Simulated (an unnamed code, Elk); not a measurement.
Files that Elk wrote for TiRu, in atomic units. Theory: Elk 11.2.3 with local patches, DFT, PBE, all-electron APW+lo, Dirac cores, scalar-relativistic bands.

```
CELL_PARAMETERS angstrom
3.06700 0.00000 0.00000
0.00000 3.06700 0.00000
0.00000 0.00000 3.06700
ATOMIC_POSITIONS crystal
Ti 0.50000 0.50000 0.50000
Ru 0.00000 0.00000 0.00000
```

The cell is COD entry 1527977, as deposited and not checked against the literature; nothing was relaxed.

The runs use a Γ-centred 11×11×11 k mesh, Fermi–Dirac smearing of 0.0816 eV, R·Kmax = 8 on the mean sphere radius, lmax = 10, no spin polarisation; the unnamed code's LAPW agrees with Elk's plain run of this crystal in finding no gap (where the two part, Elk's levels and gaps are left out).

EVALCORE.OUT

```
Species :    1 (Ti), atom :    1
 n =  1, l =  0, k =  1 :   -178.2605403    
 n =  2, l =  0, k =  1 :   -19.10104249    
 n =  2, l =  1, k =  1 :   -15.83567045    
 n =  2, l =  1, k =  2 :   -15.62360224    
Species :    2 (Ru), atom :    1
 n =  1, l =  0, k =  1 :   -805.2226173    
 n =  2, l =  0, k =  1 :   -115.2774935    
 n =  2, l =  1, k =  1 :   -106.4733246    
 n =  2, l =  1, k =  2 :   -101.6618521    
 n =  3, l =  0, k =  1 :   -19.84155072    
 n =  3, l =  1, k =  1 :   -16.42661003    
 n =  3, l =  1, k =  2 :   -15.61009403    
 n =  3, l =  2, k =  2 :   -9.568123416    
 n =  3, l =  2, k =  3 :   -9.409014743
```

LINENGY.OUT

```
Species : 1 (Ti), atom : 1
 APW functions :
  l = 0, energy derivative = 0 :   0.1500000000    
  l = 1, energy derivative = 0 :   0.1500000000    
  l = 2, energy derivative = 0 :   0.1500000000    
  l = 3, energy derivative = 0 :   0.1500000000    
  l = 4, energy derivative = 0 :   0.1500000000    
  l = 5, energy derivative = 0 :   0.1500000000    
  l = 6, energy derivative = 0 :   0.1500000000    
  l = 7, energy derivative = 0 :   0.1500000000    
  l = 8, energy derivative = 0 :   0.1500000000    
  l = 9, energy derivative = 0 :   0.1500000000    
  l = 10, energy derivative = 0 :   0.1500000000    
 local-orbital functions :
  l.o. = 1, l = 0, energy derivative = 0 :   0.1500000000    
  l.o. = 1, l = 0, energy derivative = 1 :   0.1500000000    
  l.o. = 2, l = 1, energy derivative = 0 :   0.1500000000    
  l.o. = 2, l = 1, energy derivative = 1 :   0.1500000000    
  l.o. = 3, l = 2, energy derivative = 0 :   0.1500000000    
  l.o. = 3, l = 2, energy derivative = 1 :   0.1500000000    
  l.o. = 4, l = 0, energy derivative = 0 :   0.1500000000    
  l.o. = 4, l = 0, energy derivative = 0 :   -1.665565768    
  l.o. = 5, l = 1, energy derivative = 0 :   0.1500000000    
  l.o. = 5, l = 1, energy derivative = 0 :  -0.7856989341    
  l.o. = 6, l = 2, energy derivative = 0 :   0.1500000000    
  l.o. = 6, l = 2, energy derivative = 1 :   0.1500000000    
  l.o. = 6, l = 2, energy derivative = 2 :   0.1500000000    
Species : 2 (Ru), atom : 1
 APW functions :
  l = 0, energy derivative = 0 :   0.1500000000    
  l = 1, energy derivative = 0 :   0.1500000000    
  l = 2, energy derivative = 0 :   0.1500000000    
  l = 3, energy derivative = 0 :   0.1500000000    
  l = 4, energy derivative = 0 :   0.1500000000    
  l = 5, energy derivative = 0 :   0.1500000000    
  l = 6, energy derivative = 0 :   0.1500000000    
  l = 7, energy derivative = 0 :   0.1500000000    
  l = 8, energy derivative = 0 :   0.1500000000    
  l = 9, energy derivative = 0 :   0.1500000000    
  l = 10, energy derivative = 0 :   0.1500000000    
 local-orbital functions :
  l.o. = 1, l = 0, energy derivative = 0 :   0.1500000000    
  l.o. = 1, l = 0, energy derivative = 1 :   0.1500000000    
  l.o. = 2, l = 1, energy derivative = 0 :   0.1500000000    
  l.o. = 2, l = 1, energy derivative = 1 :   0.1500000000    
  l.o. = 3, l = 2, energy derivative = 0 :   0.1500000000    
  l.o. = 3, l = 2, energy derivative = 1 :   0.1500000000    
  l.o. = 4, l = 0, energy derivative = 0 :   0.1500000000    
  l.o. = 4, l = 0, energy derivative = 0 :   -2.238730927    
  l.o. = 5, l = 1, energy derivative = 0 :   0.1500000000    
  l.o. = 5, l = 1, energy derivative = 0 :   -1.134276085    
  l.o. = 6, l = 2, energy derivative = 0 :   0.1500000000    
  l.o. = 6, l = 2, energy derivative = 0 :   0.4579023029
```

(1) The reference level, the Fermi level, lies at 0.43171 Ha. How far below it, in eV, is the 2s level of the first atom?

Answers

(1) 531.51 eV.

Wall time of the runs with 2 atoms in the input: unnamed code, 43 s on one thread of Arm Neoverse V1. Time covers all that its run computed. Some hosts were shared, and the unnamed code was a development build.
